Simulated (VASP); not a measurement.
# LiTaO3 (LiTaO3 (R3c)) (R3c) in VASP: notebook

LiTaO3 (LiTaO3 (R3c)) is run at these levels: PBEsol; tasks: single point, relaxation of cell and atoms.

All numbers are computed with VASP 6.6.1; they aren't measurements. Logs are shortened: lines on timing, memory, paths and dates and some standing lists are left out, and cuts for length are marked.

**1. The cell of the first run**

The structure is trigonal, space group R3c (No. 161). Conventional cell: a = 5.139 Å, b = 5.139 Å, c = 13.774 Å, α = 90.00°, β = 90.00°, γ = 120.00°. Li (site symmetry 3) has 6 O at 2.04 to 2.28 Å within 2.7 Å. Within 2.5 Å of Ta (site symmetry 3) lie 6 O at 1.92 to 2.06 Å. Within 2.5 Å of O (site symmetry 1) lie 2 Ta at 1.92 to 2.06 Å and 2 Li at 2.04 to 2.28 Å.

**2. Single point, PBEsol**

INCAR reads:

```
ALGO = Normal
EDIFF = 1E-6
ENCUT = 520
GGA = PS
ISIF = 2
ISMEAR = 0
LASPH = True
LCHARG = True
LELF = True
LREAL = False
LVHAR = True
LWAVE = False
NBANDS = 43
NELM = 100
PREC = Accurate
SIGMA = 0.01
```

KPOINTS reads:

```
k-points
0
Gamma
  7 7 7
```

POSCAR reads:

```
LiTaO3
1.0
    2.5696030781      1.4835610123      4.5914984700
   -2.5696030781      1.4835610123      4.5914984700
    0.0000000000     -2.9671220744      4.5914984539
Li Ta O
2 2 6
Direct
    0.2824032827      0.2824032827      0.2824032827
    0.7824032827      0.7824032827      0.7824032827
    0.9991912683      0.9991912683      0.9991912683
    0.4991912683      0.4991912683      0.4991912683
    0.8645418915      0.6170669095      0.2249956379
    0.3645418915      0.7249956379      0.1170669095
    0.7249956379      0.1170669095      0.3645418915
    0.1170669095      0.3645418915      0.7249956379
    0.2249956379      0.8645418915      0.6170669095
    0.6170669095      0.2249956379      0.8645418915
```

Potentials or basis: VASP PAW PBE potentials, release 64 (Li_sv, Ta_pv, O).

Started as:

```sh
$ cat potpaw_PBE.64/Li_sv/POTCAR potpaw_PBE.64/Ta_pv/POTCAR potpaw_PBE.64/O/POTCAR > POTCAR
$ mpirun -np 1 vasp_std > vasp.out
```

OUTCAR:

```text
EDIFF = 1E-6
   ENCUT = 520
   GGA = PS
   ISIF = 2
   ISMEAR = 0
   LASPH = True
   LREAL = False
   NELM = 100
   PREC = Accurate

 ion  position               nearest neighbor table
   1  0.282  0.282  0.282-   5 2.04  10 2.04   9 2.04   7 2.28   6 2.28   8 2.28   4 2.99   3 3.05
                             3 3.05   3 3.05
   2  0.782  0.782  0.782-   8 2.04   7 2.04   6 2.04  10 2.28   9 2.28   5 2.28   3 2.99   4 3.05
                             4 3.05   4 3.05
   3  0.999  0.999  0.999-   6 1.92   7 1.92   8 1.92  10 2.06   9 2.06   5 2.06   2 2.99   1 3.05
                             1 3.05   1 3.05
   4  0.499  0.499  0.499-   9 1.92  10 1.92   5 1.92   7 2.06   6 2.06   8 2.06   1 2.99   2 3.05
                             2 3.05   2 3.05
   5  0.865  0.617  0.225-   4 1.92   1 2.04   3 2.06   2 2.28
   6  0.365  0.725  0.117-   3 1.92   2 2.04   4 2.06   1 2.28
   7  0.725  0.117  0.365-   3 1.92   2 2.04   4 2.06   1 2.28
   8  0.117  0.365  0.725-   3 1.92   2 2.04   4 2.06   1 2.28
   9  0.225  0.865  0.617-   4 1.92   1 2.04   3 2.06   2 2.28
  10  0.617  0.225  0.865-   4 1.92   1 2.04   3 2.06   2 2.28

  LATTYP: Found a trigonal (rhomboedric) cell.
 ALAT       =     5.4667788922
 COS(alpha) =     0.5581253720

  Lattice vectors:

 A1 = (   2.5696030781,   1.4835610123,   4.5914984700)
 A2 = (  -2.5696030781,   1.4835610123,   4.5914984700)
 A3 = (   0.0000000000,  -2.9671220744,   4.5914984539)

Analysis of symmetry for initial positions (statically):
=====================================================================
 Subroutine PRICEL returns:
 Original cell was already a primitive cell.

 Routine SETGRP: Setting up the symmetry group for a
 trigonal (rhombohedral) supercell.

 Subroutine GETGRP returns: Found  6 space group operations
 (whereof  3 operations were pure point group operations)
 out of a pool of 12 trial point group operations.

The static configuration has the point symmetry C_3 .
 The point group associated with its full space group is C_3v.

Analysis of symmetry for dynamics (positions and initial velocities):
=====================================================================
 Subroutine PRICEL returns:
 Original cell was already a primitive cell.

 Routine SETGRP: Setting up the symmetry group for a
 trigonal (rhombohedral) supercell.

 Subroutine GETGRP returns: Found  6 space group operations
 (whereof  3 operations were pure point group operations)
 out of a pool of 12 trial point group operations.

The dynamic configuration has the point symmetry C_3 .
 The point group associated with its full space group is C_3v.

 Subroutine INISYM returns: Found  6 space group operations
 (whereof  3 operations are pure point group operations),
 and found     1 'primitive' translations

----------------------------------------------------------------------------------------

                                     Primitive cell

  volume of cell :     105.0212

  direct lattice vectors                    reciprocal lattice vectors
     2.569603078  1.483561012  4.591498470     0.194582581  0.112342305  0.072597941
    -2.569603078  1.483561012  4.591498470    -0.194582581  0.112342305  0.072597941
     0.000000000 -2.967122074  4.591498454     0.000000000 -0.224684612  0.072597940

  length of vectors
     5.466778892  5.466778892  5.466778892     0.236122078  0.236122078  0.236122078

  position of ions in fractional coordinates (direct lattice)
     0.282403283  0.282403283  0.282403283
     0.782403283  0.782403283  0.782403283
     0.999191268  0.999191268  0.999191268
     0.499191268  0.499191268  0.499191268
     0.864541891  0.617066909  0.224995638
     0.364541891  0.724995638  0.117066909
     0.724995638  0.117066909  0.364541891
     0.117066909  0.364541891  0.724995638
     0.224995638  0.864541891  0.617066909
     0.617066909  0.224995638  0.864541891

  ion indices of the primitive-cell ions
   primitive index   ion index
                 1           1
                 2           2
                 3           3
                 4           4
                 5           5
                 6           6
                 7           7
                 8           8
                 9           9
                10          10

----------------------------------------------------------------------------------------

 KPOINTS: k-points

Automatic generation of k-mesh.
 Grid dimensions read from file:
 generate k-points for:    7    7    7

 Generating k-lattice:

  Cartesian coordinates                     Fractional coordinates (reciprocal lattice)
     0.027797512  0.016048901  0.010371134     0.142857143 -0.000000000  0.000000000
    -0.027797512  0.016048901  0.010371134    -0.000000000  0.142857143  0.000000000
     0.000000000 -0.032097802  0.010371134     0.000000000  0.000000000  0.142857143

  Length of vectors
     0.033731725  0.033731725  0.033731725

  Shift w.r.t. Gamma in fractional coordinates (k-lattice)
     0.000000000  0.000000000  0.000000000

 Subroutine IBZKPT returns following result:
 ===========================================

 Found     44 irreducible k-points:

 Following reciprocal coordinates:
            Coordinates               Weight
  0.000000  0.000000  0.000000      1.000000
  0.142857  0.000000 -0.000000      6.000000
  0.285714 -0.000000 -0.000000      6.000000
  0.428571  0.000000 -0.000000      6.000000
  0.142857  0.142857  0.000000      6.000000
  0.285714  0.142857  0.000000     12.000000
[... 16 lines left out ...]
  0.285714  0.285714  0.142857      6.000000
  0.428571  0.285714  0.142857     12.000000
 [... further k-points ...]
   k-points           NKPTS =     44   k-points in BZ     NKDIM =     44   number of bands    NBANDS=     43
   number of dos      NEDOS =    301   number of ions     NIONS =     10
   total plane-waves  NPLWV =  74088
   dimension x,y,z NGX =    42 NGY =   42 NGZ =   42
   dimension x,y,z NGXF=    84 NGYF=   84 NGZF=   84
   ions per type =               2   2   6
   NGX,Y,Z   is equivalent  to a cutoff of  12.77, 12.77, 12.77 a.u.
   NGXF,Y,Z  is equivalent  to a cutoff of  25.54, 25.54, 25.54 a.u.
 SYSTEM =  unknown system
   PREC   = accura    normal or accurate (medium, high low for compatibility)
   ISTART =      0    job   : 0-new  1-cont  2-samecut
   ICHARG =      2    charge: 1-file 2-atom 10-const
   ISPIN  =      1    spin polarized calculation?
   LNONCOLLINEAR =      F non collinear calculations
   LSORBIT =      F    spin-orbit coupling
   LASPH  =      T    aspherical Exc in radial PAW
   ENCUT  =  520.0 eV  38.22 Ry    6.18 a.u.  10.16 10.16 10.16*2*pi/ulx,y,z
   NELM   =    100;   NELMIN=  2; NELMDL= -5     # of ELM steps
   EDIFF  = 0.1E-05   stopping-criterion for ELM
   LREAL  =      F    real-space projection
   EDIFFG = 0.1E-04   stopping-criterion for IOM
   NSW    =      0    number of steps for IOM
   IBRION =     -1    ionic relax: 0-MD 1-quasi-New 2-CG
   NFREE  =      0    steps in history (QN), initial steepest desc. (CG)
   ISIF   =      2    stress and relaxation
   ISYM   =      2    0-nonsym 1-usesym 2-fastsym
   POTIM  = 0.5000    time-step for ionic-motion
   TEBEG  =    0.0;   TEEND  =   0.0 temperature during run
   PSTRESS=    0.0 pullay stress
   NELECT =      64.0000    total number of electrons
   NUPDOWN=      -1.0000    fix difference up-down
   EMIN   =  10.00;   EMAX   =-10.00  energy-range for DOS
   EFERMI =   0.00;   METHOD = LEGACY
   ISMEAR =     0;   SIGMA  =   0.01  broadening in eV -4-tet -1-fermi 0-gaus
   EFERMI_NEDOS =   21; number of points for ismear=-14 and -15
   IALGO  =     38    algorithm
   IMIX   =      4    mixing-type and parameters
     AMIX     =   0.40;   BMIX     =  1.00
     AMIX_MAG =   1.60;   BMIX_MAG =  1.00
  volume/ion in A,a.u.               =      10.50        70.87
  Fermi-wavevector in a.u.,A,eV,Ry     =   1.387956  2.622857 26.210569  1.926422
  Thomas-Fermi vector in A             =   2.512128
   LORBIT       =      0    0 simple, 1 ext, 2 COOP (PROOUT), +10 PAW based schemes
   GGA     = PS    functional components
   LHFCALC =     F    Hartree Fock is set to
   AEXX    =    0.0000 exact exchange contribution
   IVDW    =     0    specifies the selected vdW correction
   LEPSILON=     F    determine dielectric tensor
   LRPA    =     F    only Hartree local field effects (RPA)
 non-spin polarized calculation
 Gauss-broadening in eV      SIGMA  =   0.01
  energy-cutoff  :      520.00
  volume of cell :      105.02
 maximum number of plane-waves:      2861
 NGX is ok and might be reduce to    42
   NGX = 21   NGY = 21   NGZ = 21

 number of electron      63.9999997 magnetization

 Free energy of the ion-electron system (eV)
  ---------------------------------------------------
  ext. energy  EPLUGINS =         0.00000000
  ---------------------------------------------------
  free energy    TOTEN  =       -87.78337930 eV

  energy without entropy =      -87.78337930  energy(sigma->0) =      -87.78337930

 E-fermi :   1.8268     XC(G=0): -11.1397

 val. band max:        1.6768938889   @ k =   0.1429   0.1429   0.1429
 cond. band min:       5.4343628358   @ k =   0.0000   0.0000   0.0000
 fundamental gap:      3.7574689469
 Fermi energy:         1.8267607157

 k-point     1 :       0.0000    0.0000    0.0000
  band No.  band energies     occupation
      1     -40.2228      2.00000
      2     -40.2198      2.00000
      3     -31.9329      2.00000
      4     -31.9329      2.00000
      5     -31.9030      2.00000
      6     -31.8157      2.00000
[... 35 lines left out ...]
     42      11.9629      0.00000
     43      13.2130      0.00000

 k-point     2 :       0.1429    0.0000   -0.0000
  band No.  band energies     occupation
      1     -40.2227      2.00000
      2     -40.2199      2.00000
      3     -31.9280      2.00000
      4     -31.9274      2.00000
      5     -31.8960      2.00000
      6     -31.8222      2.00000
[... 1004 lines left out ...]
 k-point    24 :       0.4286    0.2857    0.1429
  band No.  band energies     occupation
      1     -40.2221      2.00000
      2     -40.2206      2.00000
      3     -31.9335      2.00000
      4     -31.9022      2.00000
      5     -31.8874      2.00000
      6     -31.8369      2.00000
[... 35 lines left out ...]
     42      11.6953      0.00000
     43      12.1680      0.00000

 [... further k-points ...]
[... 5 lines left out ...]
  --------------------------------------------------------------------------------------
  -------------------------------------------------------------------------------------
  Total        0.5733626      0.5733626      0.4477080     -0.0000000      0.0000000      0.0000000
  in kB        8.7470731      8.7470731      6.8301186     -0.0000000      0.0000000      0.0000000
  external PRESSURE =       8.1080883 kB  Pullay stress =       0.0000000 kB

 VOLUME and BASIS-vectors are now :
 -----------------------------------------------------------------------------
  energy-cutoff  :      520.00
  volume of cell :      105.02
      direct lattice vectors                 reciprocal lattice vectors
     2.569603078  1.483561012  4.591498470     0.194582581  0.112342305  0.072597941
    -2.569603078  1.483561012  4.591498470    -0.194582581  0.112342305  0.072597941
     0.000000000 -2.967122074  4.591498454     0.000000000 -0.224684612  0.072597940

 POSITION                                       TOTAL-FORCE (eV/Angst)
 -----------------------------------------------------------------------------------
      0.00000     -0.00000      3.88996         0.000000     -0.000000      0.001427
      0.00000     -0.00000     10.77721         0.000000     -0.000000      0.001427
      0.00000     -0.00000     13.76336         0.000000      0.000000     -0.103916
      0.00000     -0.00000      6.87611         0.000000      0.000000     -0.103916
      0.63591      1.53047      7.83587         0.041893      0.059732      0.034163
     -0.92622      1.26904      5.54012         0.072676      0.006415      0.034163
      1.56214      0.16761      5.54012        -0.030783     -0.066147      0.034163
     -0.63591     -1.43665      5.54012        -0.041893      0.059732      0.034163
     -1.64338     -0.21452      7.83587        -0.072676      0.006415      0.034163
      1.00747     -1.31595      7.83587         0.030783     -0.066147      0.034163
 -----------------------------------------------------------------------------------
    total drift:                               -0.000000     -0.000001     -0.000262

  FREE ENERGIE OF THE ION-ELECTRON SYSTEM (eV)
  ---------------------------------------------------
  free  energy   TOTEN  =       -87.7833793005 eV

  energy  without entropy=      -87.7833793005  energy(sigma->0) =      -87.78337930
```

Run time: 6.3 min. Hardware: 1 thread of AMD EPYC 7R43 (Zen 3), shared host; peak memory 0.3 GiB.

What came out:

```yaml
Free_energy: -87.7834 eV
Largest_force: 0.104 eV/Å
Band_gap_on_the_k_mesh: 3.76 eV, indirect (least direct gap 3.78 eV)
```

Forces on the atoms (eV/Å):
```
Li   0.000  0.000  0.001
Li   0.000  0.000  0.001
Ta   0.000  0.000 -0.104
Ta   0.000  0.000 -0.104
O    0.042  0.060  0.034
O    0.073  0.006  0.034
O   -0.031 -0.066  0.034
O   -0.042  0.060  0.034
O   -0.073  0.006  0.034
O    0.031 -0.066  0.034
```

Levels at points of the mesh, in eV from the valence-band top:
| k point | band 29 | band 30 | band 31 | band 32 | band 33 | band 34 | band 35 | band 36 |
| --- | --- | --- | --- | --- | --- | --- | --- | --- |
| (0.00, 0.00, 0.00) | -0.48 | -0.35 | -0.02 | -0.02 | 3.76 | 3.76 | 4.10 | 5.85 |

Caveat: the cutoff is under 1.25 times the usual one of these potentials, so pressure, stress and relaxed cells hold a basis-set (Pulay) error; the PAW data sets were made with another functional, which shifts forces and pressure a little; spin-orbit coupling is left out, which moves the levels of the heavy elements. A k mesh can miss the band edges.

**3. Relaxation of cell and atoms, PBEsol**

INCAR reads:

```
ALGO = Normal ; EDIFF = 1E-6
EDIFFG = -0.005 ; ENCUT = 600
GGA = PS ; IBRION = 2
ISIF = 3 ; ISMEAR = 0
LASPH = T ; LCHARG = F
LREAL = F ; LWAVE = F
NELM = 100 ; NSW = 80
PREC = Accurate ; SIGMA = 0.01
```

KPOINTS is that of step 2.

POSCAR reads:

```
LiTaO3
1.0
    2.5669783000      1.4820456000      4.6054341000
   -2.5669783000      1.4820456000      4.6054341000
    0.0000000000     -2.9640913000      4.6054341000
Li Ta O
2 2 6
Direct
    0.2832257800      0.2832257800      0.2832257800
    0.7832257800      0.7832257800      0.7832257800
    0.9994646500      0.9994646500      0.9994646500
    0.4994646500      0.4994646500      0.4994646500
    0.8667270900      0.6143188500      0.2244626200
    0.3667270900      0.7244626200      0.1143188500
    0.7244626200      0.1143188500      0.3667270900
    0.1143188500      0.3667270900      0.7244626200
    0.2244626200      0.8667270900      0.6143188500
    0.6143188500      0.2244626200      0.8667270900
```

Potentials or basis: VASP PAW PBE potentials, release 64 (Li_sv, Ta_pv, O).

Started as:

```sh
$ cat potpaw_PBE.64/Li_sv/POTCAR potpaw_PBE.64/Ta_pv/POTCAR potpaw_PBE.64/O/POTCAR > POTCAR
$ mpirun -np 1 vasp_std > vasp.out
```

Run time: 43 min. Hardware: 1 thread of AMD EPYC 7R43 (Zen 3), shared host; peak memory 0.39 GiB.

Results (log left out):

| Quantity | Value |
| --- | --- |
| Free energy | -87.8016 eV |
| Energy gained by relaxing | 0.4 meV/atom |
| Ionic steps | 15 |
| Pressure after relaxing | 0.0 GPa |
| Largest force after relaxing | 0.005 eV/Å |
| Band gap on the k mesh | 3.71 eV, indirect (least direct gap 3.74 eV) |

Forces in eV/Å, atoms in the order of the input:
```
Li   0.000  0.000 -0.005
Li   0.000  0.000 -0.005
Ta   0.000  0.000 -0.004
Ta   0.000  0.000 -0.004
O    0.004 -0.001  0.003
O    0.001  0.003  0.003
O    0.002 -0.003  0.003
O   -0.004 -0.001  0.003
O   -0.001  0.003  0.003
O   -0.002 -0.003  0.003
```

Step by step:
```
step  energy change (eV)  largest force (eV/Å)  pressure (GPa)  volume (Å³)
   1              0.0000                0.1244           -0.61       105.12
   2             -0.0024                0.0638            0.72       104.52
   3             -0.0025                0.0745            0.49       104.62
   4             -0.0033                0.0572           -0.11       104.84
   5             -0.0034                0.0387            0.04       104.78
   6             -0.0038                0.0267            0.02       104.85
   7             -0.0041                0.0228           -0.02       105.02
   8             -0.0043                0.0181            0.07       105.02
   9             -0.0043                0.0156            0.10       105.02
  10             -0.0043                0.0155            0.18       105.02
  11             -0.0043                0.0146            0.15       105.02
  12             -0.0044                0.0110            0.01       105.09
  13             -0.0044                0.0101           -0.05       105.12
  14             -0.0044                0.0085           -0.04       105.12
  15             -0.0045                0.0048           -0.04       105.13
```

Final structure:
```
CELL_PARAMETERS angstrom
2.57077 1.48423 4.59224
-2.57077 1.48423 4.59224
0.00000 -2.96847 4.59224
ATOMIC_POSITIONS crystal
Li 0.28240 0.28240 0.28240
Li 0.78240 0.78240 0.78240
Ta 0.99876 0.99876 0.99876
Ta 0.49876 0.49876 0.49876
O 0.86522 0.61690 0.22491
O 0.36522 0.72491 0.11690
O 0.72491 0.11690 0.36522
O 0.11690 0.36522 0.72491
O 0.22491 0.86522 0.61690
O 0.61690 0.22491 0.86522
```

Levels at points of the mesh, in eV from the valence-band top:
```csv
k point,band 28,band 29,band 30,band 31,band 32,band 33,band 34,band 35,band 36,band 37
"(0.00, 0.00, 0.00)",-0.47,-0.47,-0.32,-0.02,-0.02,3.71,3.71,4.04,5.81,5.81
```

Caveat: the cutoff is under 1.25 times the usual one of these potentials, so pressure, stress and relaxed cells hold a basis-set (Pulay) error; the PAW data sets were made with another functional, which shifts forces and pressure a little; spin-orbit coupling is left out, which moves the levels of the heavy elements.
